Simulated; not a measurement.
Run on ZrOs: DFT, r2SCAN, all-electron PAW with datasets made for the crystal, scalar-relativistic. This run: the undistorted cell.

The cell is Materials Project entry mp-11541, used as a structure alone.

Command: `dft run input.yaml --threads 1 --pin off --max-ram 2048MiB --backend cpu --events-out ev --progress --plain --runs-dir out` It took 15 s on 1 thread of Intel(R) Xeon(R) Platinum 8488C (Sapphire Rapids), with other jobs on the host, peak memory 0.61 GiB.

```yaml
crystal:
  lattice:
    - [3.27648544, 0.0, 0.0]
    - [0.0, 3.27648544, 0.0]
    - [0.0, 0.0, 3.27648544]
  atoms:
    - { symbol: Zr, position: [0.5, 0.5, 0.5] }
    - { symbol: Os, position: [0.0, 0.0, 0.0] }
kpoints:
  mp_grid: { grid: [9, 9, 9] }
scf:
  occupations: { method: fermi_dirac, width: 0.05 }
hamiltonian:
  xc: r2scan
  pseudopotentials: { kind: all_electron, datasets: crystal }
output:
  forces: true
  stress: true
  eigenvalues: true
  efg: { contact_densities: true }
```

Output:

```
hamiltonian.pseudopotentials.datasets: crystal makes datasets for this crystal and solves the spheres of its atoms anew in each pass: cutoff 260.0 eV, the density's 1820.0 eV; for an error of 0.50 meV an atom under PBE, 1.0 meV for the cell; an energy difference from a run of another recipe may be off by several times the error for the cell, under r2SCAN by more, where some 0.1 meV an atom stays at smaller errors; Zr in spheres of 1.376 Å, 12 of its electrons in bands; Os in spheres of 1.376 Å, 16 of its electrons in bands
band count auto-derived: 21 (N_el = 28.0; filled up to band 14; 18 by the electrons, moments and atoms)
Zr, Os: output.efg is read without spin–orbit coupling, which moves field gradients at and beside such atoms by some per cent and up to a factor of two; PAW files take it under magnetization.noncollinear and magnetization.spin_orbit
Engine: dft
Pseudopotentials: kind: all_electron
Pseudopotential: Zr, paw, valence charge 12, recommended cutoff 260 eV (normal), crystal/all_electron/r2scan/scalar/gaussian/Zr, Koelling and Harmon's equation, gaussian nucleus
Pseudopotential: Os, paw, valence charge 16, recommended cutoff 260 eV (normal), crystal/all_electron/r2scan/scalar/gaussian/Os, Koelling and Harmon's equation, gaussian nucleus
Functional definition: r2SCAN
  parameter k0 = 0.174
  parameter k1 = 0.065
  parameter a1 = 4.9479
  exchange = r2scan_x(k0 = k0, k1 = k1, a1 = a1)
  correlation = r2scan_c
Crystal: 2 atoms, lattice volume = 35.174 Å³
Basis set: ecut = 260 eV, 341 PW (Γ), exchange–correlation on 72×72×72 points (27 copies of the dense FFT grid, shifted against one another)
Bands: 21, of which v1, the nominal top of the filled ones, is band 14 counted from 1 (13 counted from 0)
Symmetry: 48 space group operations
Space group: Pm-3m (ITA 221), of the structure as read, at distance tolerance 3.3e-5 Å
k-points: 35 of 729
Non-local potential: Zr, projectors of the file, l = 0: 2, l = 1: 2, l = 2: 2
Non-local potential: Os, projectors of the file, l = 0: 2, l = 1: 2, l = 2: 2
PAW form: soft (Blöchl's): semilocal exchange-correlation on the pseudo side does not see the compensation charge
PAW one-centre angular grid: Zr, 590 points (default); XC on its mesh's 1891 points in the sphere
PAW one-centre angular grid: Os, 590 points (default); XC on its mesh's 1817 points in the sphere
Initial density: superposition of atomic densities (neutral atoms: chi_scale 0, normalization atom)
Initial wavefunctions: pseudopotential atomic-orbital guess
Functional: x = r2scan, c = r2scan; τ floored in thin density (d = 2e-4 eV/Å³)
iter 1 solved again at ethr=1.75e-2 eV; its pass at ethr=1.00e-1 eV (dr2=4.91e0 eV) is discarded
SCF iter   1: F=—  HF=-567423.320843 eV  |F-HF|=—  |Δ(HF+E_count)|=         —  Δρ=1.08e-1  dr2=5.03e0  dr2_τ=4.44e-2  ethr=1.75e-2  ⟨swp⟩=2.0  Hψ=3834  notcnv=0
preconditioner: auto → none  [insulator: Δε(μ)=0.151 eV  Ē_g=7.817 eV  σ=0.050 eV  W_gap=0.55  n_scr=6 (ndim 8)  ℏωp=21.7 eV  f_vac=0.000  D(μ)=0.61/eV (n_scr^D=0)  ε∞_Penn≈8.7]
SCF iter   2: F=—  HF=-567424.014242 eV  |F-HF|=—  |Δ(HF+E_count)|=   6.93e-1  Δρ=1.16e-1  dr2=9.31e0  dr2_τ=1.92e-1  ethr=1.75e-2  ⟨swp⟩=3.1  Hψ=1888  notcnv=0
SCF iter   3: F=—  HF=-567432.642220 eV  |F-HF|=—  |Δ(HF+E_count)|=    8.63e0  Δρ=3.52e-1  dr2=8.77e1  dr2_τ=1.32e0  ethr=1.75e-2  ⟨swp⟩=3.9  Hψ=2110  notcnv=0  recentre
SCF iter   4: F=—  HF=-567423.633347 eV  |F-HF|=—  |Δ(HF+E_count)|=    9.01e0  Δρ=8.90e-2  dr2=5.80e0  dr2_τ=1.23e-1  ethr=1.75e-2  ⟨swp⟩=3.9  Hψ=2090  notcnv=0
iter 5 solved again at ethr=7.77e-4 eV; its pass at ethr=1.75e-2 eV (dr2=2.18e-1 eV) is discarded
SCF iter   5: F=—  HF=-567422.713515 eV  |F-HF|=—  |Δ(HF+E_count)|=   9.20e-1  Δρ=2.05e-2  dr2=2.13e-1  dr2_τ=5.49e-3  ethr=7.77e-4  ⟨swp⟩=2.1  Hψ=3449  notcnv=0
SCF iter   6: F=—  HF=-567422.691155 eV  |F-HF|=—  |Δ(HF+E_count)|=   2.24e-2  Δρ=1.85e-2  dr2=2.08e-1  dr2_τ=2.96e-3  ethr=7.62e-4  ⟨swp⟩=3.1  Hψ=1835  notcnv=0
SCF iter   7: F=—  HF=-567422.668033 eV  |F-HF|=—  |Δ(HF+E_count)|=   2.31e-2  Δρ=4.83e-3  dr2=1.67e-2  dr2_τ=2.62e-4  ethr=7.42e-4  ⟨swp⟩=3.0  Hψ=1555  notcnv=0
SCF iter   8: F=—  HF=-567422.671162 eV  |F-HF|=—  |Δ(HF+E_count)|=   3.13e-3  Δρ=2.23e-3  dr2=3.49e-3  dr2_τ=9.77e-5  ethr=5.97e-5  ⟨swp⟩=2.0  Hψ=1836  notcnv=0
SCF iter   9: F=—  HF=-567422.670840 eV  |F-HF|=—  |Δ(HF+E_count)|=   3.23e-4  Δρ=1.06e-3  dr2=7.26e-4  dr2_τ=9.18e-6  ethr=1.25e-5  ⟨swp⟩=2.0  Hψ=1250  notcnv=0
SCF iter  10: F=—  HF=-567422.670701 eV  |F-HF|=—  |Δ(HF+E_count)|=   1.39e-4  Δρ=5.42e-4  dr2=1.77e-4  dr2_τ=2.92e-6  ethr=2.59e-6  ⟨swp⟩=2.0  Hψ=1728  notcnv=0
SCF iter  11: F=—  HF=-567422.670683 eV  |F-HF|=—  |Δ(HF+E_count)|=   1.81e-5  Δρ=3.20e-4  dr2=5.72e-5  dr2_τ=8.69e-7  ethr=6.33e-7  ⟨swp⟩=2.0  Hψ=1234  notcnv=0
SCF iter  12: F=—  HF=-567422.670671 eV  |F-HF|=—  |Δ(HF+E_count)|=   1.14e-5  Δρ=3.88e-5  dr2=1.02e-6  dr2_τ=1.30e-8  ethr=2.04e-7  ⟨swp⟩=2.5  Hψ=1259  notcnv=0
SCF iter  13: F=-567422.670671 eV  HF=-567422.670671 eV  |F-HF|=3.49e-9  |Δ(HF+E_count)|=   1.76e-7  Δρ=3.74e-6  dr2=7.06e-9  dr2_τ=1.02e-10  ethr=3.65e-9  ⟨swp⟩=3.0  Hψ=1358  notcnv=0
SCF 1 converged in 13 iterations: F = -567422.670679 eV  dr2 = 7.06e-9
  Residual-converged pass: ⟨swp⟩=3.3  Hψ=1694  notcnv=0  max |occ|·‖R‖ = 5.3e-6 eV (tolerance 5.3e-6 eV)  dr2=6.66e-9  dr2_τ=1.05e-10  dr2_onsite=1.94e-8  max |Δocc| = 5.5e-10
  greatest PAW one-centre occupation: 0.997 electrons in one spin orbital (limit 2), on the Os atom at site 1 (counted from 0), in its partial waves of l = 1
SCF converged after 13 iterations
Free energy (F): -567422.670679 eV
Harris-Foulkes:  -567422.670679 eV  (|F-HF|=3.49e-9)
Internal energy: -567422.665347 eV  (E = F + TS)
E sigma→0 (E₀):  -567422.668013 eV
Entropy (-TS):   -0.005332 eV (-2.666 meV/atom)
Past the cutoff: the bands carry plane waves up to 2.50 times it, of which those up to 1.5 times it add -0.001072 eV an atom, each by itself; the spheres take 0.000535 eV an atom off the energy for waves past 2.50 times it
Past the cutoffs: a stress includes 0.0077 GPa for waves and charges beyond them, in addition to the slope of what the spheres take
In the spheres:  the bands' charges fall short by 1.7e-6 e at most (sound up to 1e-3)
Fermi energy:    23.277884 eV
--- Per-component energies (eV) ---
  E_band       = -108.123938
  E_kinetic    = 407.565183
  E_local      = -1164.765229  (includes V_loc(G=0)·N_el)
  E_nonlocal   = 188.906872
  E_hartree    = 644.501400
  E_xc         = -162.413869
  E_vxc        = -238.238724  (∫ρ·V_xc dr)
  E_paw        = -569993.474987  (= ΣΔE_a)
  E_vpaw       = -6436.050804  (= ΣTr[D̂ρ^β])
  E_vtau       = 17.864541  (kinetic-family band-sum trace: ∫τ·v_τ [+ j·A + Jᵃ·Aᵃ] dr)
  E_ewald      = -3170.578273
  E_smearing   = -0.005332  (= −TS)
  E_closure    = 5827.593555  (closes the sum)
  Σ components = -567422.670679   (vs F -567422.670679, Δ=0.00e0)
  The terms above E_closure are by the made datasets' own strengths, without shells solved beside the bands.
--- Forces (eV/Å), atoms counted from 1 ---
  atom   1  Zr     0.00000000    -0.00000000    -0.00000000
  atom   2  Os     0.00000000     0.00000000     0.00000000
  max |Σ_I F_I| component: 3.02e-30 eV/Å
--- Stress (GPa, compression-positive) ---
       -0.568810       0.000000       0.000000
       -0.000000      -0.568810       0.000000
        0.000000       0.000000      -0.568810
  P = ⅓ Tr σ = -0.5688 GPa (-5.688 kbar)
--- PAW observables at the nuclei: V_zz in 10²¹ V/m², potentials from the cell's mean, atoms counted from 1 ---
  atom   1  Zr V_zz =    -0.000000   η = 0.0000   by run symmetry: forbidden
            electrostatic potential = -5936.114242 V   contact ρ = 489836.339357 e/Å³
  atom   2  Os V_zz =    -0.000000   η = 0.0000   by run symmetry: forbidden
            electrostatic potential = -15461.326937 V   contact ρ = 10285020.565719 e/Å³
--- Band table (eV; the first three rows and the last of 35) ---
  k-point 0: bands = ["-64.4910", "-27.1499", "-23.2847", "-23.2847", "-23.2847", "-4.2960", "-4.2960", "-4.2960", "15.0345", "18.1172", "18.1172", "21.6827", "21.6827", "21.6827", "25.7784", "25.7784", "28.7238", "28.7238", "28.7238"]
  k-point 1: bands = ["-64.4907", "-27.1476", "-23.2911", "-23.2836", "-23.2836", "-4.3596", "-4.2944", "-4.2944", "15.3118", "18.2479", "18.3312", "21.6455", "21.6455", "21.7652", "25.4177", "25.8912", "27.7337", "27.7337", "28.5225"]
  k-point 2: bands = ["-64.4900", "-27.1419", "-23.3070", "-23.2808", "-23.2808", "-4.5176", "-4.2901", "-4.2901", "16.0910", "18.6271", "18.8817", "21.5711", "21.5711", "21.9921", "24.5092", "26.0523", "26.2937", "26.2937", "28.0085"]
  k-point 34: bands = ["-64.4836", "-27.0340", "-23.3509", "-23.3506", "-23.3506", "-4.6798", "-4.6798", "-4.6754", "19.9230", "20.1947", "20.1947", "21.0855", "21.1611", "21.1611", "24.2835", "24.2835", "28.0871", "28.6327", "28.6327"]
```

Spin–orbit coupling is left out, which matters for the heavy atoms.
